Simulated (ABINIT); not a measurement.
Crystal: MnPd.

```
CELL_PARAMETERS angstrom
2.87700 0.00000 0.00000
0.00000 2.87700 0.00000
0.00000 0.00000 3.58500
ATOMIC_POSITIONS crystal
Pd 0.50000 0.50000 0.50000
Mn 0.00000 0.00000 0.00000
```

Base run:

| Item | Value |
| --- | --- |
| Program | ABINIT 10.8.3 (patched build) |
| Functional | LDA |
| Potentials or basis | JTH PAW PBE v2.0 |
| Cutoff | 844 eV |
| k mesh | 7 × 7 × 6 |
| Occupations | fermi-dirac, width 0.05 eV |
| Spin | collinear spin, ferromagnetic start |
| Starting moments | [0.0, 4.0] μB |

Its results: band gap on the k mesh none (metal or under the smearing width); pressure -9.6 GPa; net moment 4.38 μB per cell; site moments Pd +0.38; Mn +3.74 μB.

The run is repeated on the same cell with these changes: functional from LDA to RPBE. What comes out?

Band gap on the k mesh none (metal or under the smearing width); pressure 7.6 GPa; net moment 4.39 μB per cell; site moments Pd +0.34; Mn +3.83 μB.

RPBE binds less tightly than LDA, so the same cell stands under more pressure.

Caveats: the PAW data sets were made with another functional, which shifts forces and pressure a little.

Wall-clock times with 2 atoms in the input: LDA single point, 2 min; RPBE single point, 2.1 min. They ran on one thread of Intel Xeon 6975P-C (Granite Rapids). Launch command: `abinit run.abi > log 2>&1`. This isn't a like-for-like benchmark. The hosts were shared with other jobs, which can slow a run.
